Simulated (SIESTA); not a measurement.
Runs of SIESTA 5.4.2 on In2Se3. The typed cell holds 5 atoms: a = 3.975 Å, b = 3.976 Å, c = 9.864 Å, α = 89.81°, β = 89.90°, γ = 60.03°. The cell comes from a database or a generator and needn't be the stable form of this composition.

```csv
task,level,potentials or basis,k mesh,gap on the mesh (eV),pressure (GPa),V0 of scaled cells (Å³/atom),B0 (GPa),largest force (eV/Å)
equation of state,PBEsol,"PseudoDojo 0.4 standard (PBEsol files), DZP (energy shift 0.003 Ry; two zetas on semicore shells)",8 × 8 × 3,-,-,26.98,60,-
band structure,LDA,"PseudoDojo 0.4 standard (LDA files), DZP (energy shift 0.003 Ry; two zetas on semicore shells)",8 × 8 × 3,0.12,(b),-,-,(a)
band structure,PBEsol,"PseudoDojo 0.4 standard (PBEsol files), DZP (energy shift 0.003 Ry; two zetas on semicore shells)",8 × 8 × 3,0.20,-0.1,-,-,0.21
equation of state,LDA,"PseudoDojo 0.4 standard (LDA files), DZP (energy shift 0.003 Ry; two zetas on semicore shells)",6 × 6 × 2,-,-,26.20,64,-
equation of state,PBEsol,"PseudoDojo 0.4 standard (PBEsol files), DZP (energy shift 0.003 Ry; two zetas on semicore shells)",6 × 6 × 2,-,-,27.00,60,-
```

Alike in all rows: no spin polarisation; cell as given; smearing fermi-dirac 0.05 eV; grid cutoff 500 Ry; energy shift 0.003 Ry.

Q: Estimate the missing entries.

A: (a) 0.11; (b) -1.9.

Caveats: the basis of atomic orbitals isn't converged, which shifts pressures, moduli and gaps; the cell was scaled at fixed shape and fractional positions, which overstates the stiffness of a crystal with free parameters, most of all of layers and chains (some runs); spin-orbit coupling is left out, which moves the levels of the heavy elements (some runs).

A k mesh can miss the band edges, and the runs leave out spin-orbit coupling on In, Se.

Not every run made on this cell is shown here.

Wall-clock times with 5 atoms in the input: LDA band structure, 74 s; PBEsol band structure, 94 s; LDA equation of state, 7.5 min; PBEsol equation of state (2 runs), 9.7 to 11 min each. They ran on one thread of Arm Neoverse V1 or Arm Neoverse V2. Each time covers all that its run computed. The hosts were shared, so the times are rough.
